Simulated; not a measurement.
Structure: RbCdF₃ (Pm-3m) from a database structure, at its r2SCAN minimum. The symmetry is Pm-3m (No. 221, cubic); a = 4.415 Å in the conventional setting, 17.21 Å³ an atom. Rb has 12 F at 3.12 Å; Cd has 6 F at 2.21 Å; F has 2 Cd at 2.21 Å and 4 Rb at 3.12 Å.

```cif
data_structure
_symmetry_space_group_name_H-M 'P 1'
_symmetry_Int_Tables_number 1
_cell_length_a 4.4146
_cell_length_b 4.4146
_cell_length_c 4.4146
_cell_angle_alpha 90.000
_cell_angle_beta 90.000
_cell_angle_gamma 90.000
_cell_volume 86.03
loop_
_atom_site_label
_atom_site_type_symbol
_atom_site_fract_x
_atom_site_fract_y
_atom_site_fract_z
_atom_site_occupancy
Rb1 Rb 0.00000 0.00000 0.00000 1
Cd1 Cd 0.50000 0.50000 0.50000 1
F1 F 0.00000 0.50000 0.50000 1
F2 F 0.50000 0.00000 0.50000 1
F3 F 0.50000 0.50000 0.00000 1
```

The questions ask for values computed with an electronic-structure code on this geometry. (Simulation; spin polarisation is off.)

(1) Is there a gap with LDA, and of what kind?

(2) Estimate the gap with r2SCAN on 6×6×6.

(3) Estimate the gap with HSE06 on 4×4×4.

(4) What does DDH-PBE0 give for the gap (4×4×4 mesh)?

(5) How does the gap change from LDA to PBE0 (4×4×4)?

(6) Order these levels by the gap that they give, smallest first.
A. LDA
B. HSE06
C. DDH-PBE0
D. PBE0
E. PBE
F. r2SCAN
G. r2SCAN0

(7) What are ε∞ and the Born charges with r2SCAN?

(8) Relaxed again with PBEsol, is the cell stable at the zone centre, and where do its optical modes lie?

Results:

(1) LDA gives an indirect gap of 2.91 eV, from R to Γ; the least direct gap is 4.50 eV at Γ.

(2) r2SCAN gives an indirect gap of 3.96 eV, from R to Γ; the least direct gap is 5.62 eV at Γ. The gap differs by +1.05 eV from LDA's.

(3) With HSE06 the valence top lies at R and the conduction bottom at Γ, 5.23 eV higher; the smallest vertical gap, at Γ, is 7.00 eV. The gap differs by +2.33 eV from LDA's.

(4) The DDH-PBE0 gap is indirect, 7.85 eV (R to Γ), below the direct gap of 9.73 eV at Γ. The share of exact exchange is 0.411. The gap differs by +4.94 eV from LDA's.

(5) With PBE0 the valence top lies at R and the conduction bottom at Γ, 5.98 eV higher; the smallest vertical gap, at Γ, is 7.76 eV. The gap differs by +3.08 eV from LDA's.

(6) A (2.91 eV), E (3.23 eV), F (3.96 eV), B (5.23 eV), D (5.98 eV), G (6.48 eV), C (7.85 eV).

(7) The clamped-ion dielectric constant comes out as 2.30 in all directions. Born charges, averaged over directions: Rb +1.22, Cd +2.35, F -1.19 e.

(8) All optical modes at Γ are real, from 56 to 406 cm⁻¹ without the longitudinal term; this says nothing of other wave vectors. With the long-range field the highest mode reaches 462 cm⁻¹.

Spin-orbit coupling is left out.

The meshes of the hybrids are coarse, so their gaps aren't converged to the digits shown.

Time and hardware: 13 timed runs behind this took 0.87 to 31 s of wall time each (median 7.4 s), on 4 threads of Arm Neoverse V2. For example: LDA single point (5 atoms), 0.87 s; r2SCAN single point (5 atoms), 2.4 s; PBEsol relaxation (5 atoms), 4 s; r2SCAN relaxation (5 atoms), 6.3 s; HSE06 single point (5 atoms), 19 s; PBEsol phonon run, 31 s. Launch command: `dft run input.yaml --threads 4 --pin off --max-ram 5529MiB --backend cpu --events-out ev --progress --plain --runs-dir out`. The times give a sense of scale, and aren't a controlled comparison. The hosts were shared, so the times are rough. The program was a development build.
